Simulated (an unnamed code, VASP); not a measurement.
This is a calculation of ZrS for VASP 6.6.1.

File INCAR:

```
PREC = Accurate
ENCUT = 600
EDIFF = 1E-7
ISMEAR = -1
SIGMA = 0.05
LREAL = F
LASPH = T
NELM = 60
ALGO = Fast
ISIF = 3
LWAVE = F
LCHARG = F
GGA = PS
IBRION = 2
NSW = 40
EDIFFG = -0.01
```

The input KPOINTS:

```
regular mesh
0
Gamma
  9 9 9
```

POSCAR

```
ZrS
1.0
    0.0000000000      2.6250000000      2.6250000000
    2.6250000000      0.0000000000      2.6250000000
    2.6250000000      2.6250000000      0.0000000000
Zr S
1 1
Direct
    0.0000000000      0.0000000000      0.0000000000
    0.5000000000      0.5000000000      0.5000000000
```

Potentials or basis: VASP PAW PBE potentials, release 64 (Zr_sv, S).

Run with:

```bash
$ cat potpaw_PBE.64/Zr_sv/POTCAR potpaw_PBE.64/S/POTCAR > POTCAR
$ mpirun -np 1 vasp_std > vasp.out
```

Task: Translate it to the unnamed code. Potentials there: unnamed-code PAW.

Result: As run (the cutoff follows the program's own potentials):

Contents of input.yaml:

```yaml
crystal:
  lattice:
    - [0.0, 2.625, 2.625]
    - [2.625, 0.0, 2.625]
    - [2.625, 2.625, 0.0]
  atoms:
    - { symbol: Zr, position: [0.0, 0.0, 0.0] }
    - { symbol: S, position: [0.5, 0.5, 0.5] }
hamiltonian:
  xc: pbesol
  pseudopotentials: { kind: paw }
kpoints:
  mp_grid: { grid: [9, 9, 9] }
scf:
  occupations: { method: fermi_dirac, width: 0.05 }
output:
  forces: true
  stress: true
  eigenvalues: true
relax:
  f_tol: 0.01
  max_steps: 40
  cell: { stress_tol: 0.05 }
```

Potentials or basis: unnamed-code PAW.

The run is started by

```sh
$ dft run input.yaml --threads 2 --pin off --max-ram 5632MiB --backend cpu --events-out ev --progress --plain --runs-dir out
```

Both were run:

|  | VASP | unnamed code | unnamed code less VASP |
| --- | --- | --- | --- |
| gap on the k mesh at the Fermi level, each at its own relaxed structure (eV) | none | none | - |
| relaxed volume (Å³/atom) | 17.27 | 17.23 | -0.040 |
| relaxed cell length with the largest relative difference (Å) | 3.655 | 3.653 | -0.0028 |
| energy change over the relaxation (meV/atom) | -17 | -18 | -1.3 |

A gap of «none» marks a metal or a gap that the smearing closes.

Caveats: the bands computed are all filled at some k points, so no gap is given (VASP); the PAW data sets were made with another functional, which shifts forces and pressure a little (VASP); the plane-wave basis is chosen anew once the cell has moved, so the energies of steps on either side of that aren't comparable (unnamed code); the PAW data sets come from PBE, with cores solved anew for the run's functional, which leaves a small shift of forces and pressure (unnamed code).

How long it took:

|  | VASP | unnamed code |
| --- | --- | --- |
| wall time | not given | 3.3 s |
| run on | 1 core | 2 threads |
| processor | Intel Xeon 6975P-C (Granite Rapids) | Arm Neoverse V2 |
| launch command | `mpirun -np 1 vasp_std > vasp.out` | `dft run input.yaml --threads 2 --pin off --max-ram 5632MiB --backend cpu --events-out ev --progress --plain --runs-dir out` |

Each run was timed once on a host shared with other jobs, which can slow it. The unnamed code's time covers its whole relaxation, of 5 steps. The unnamed code was a development build.
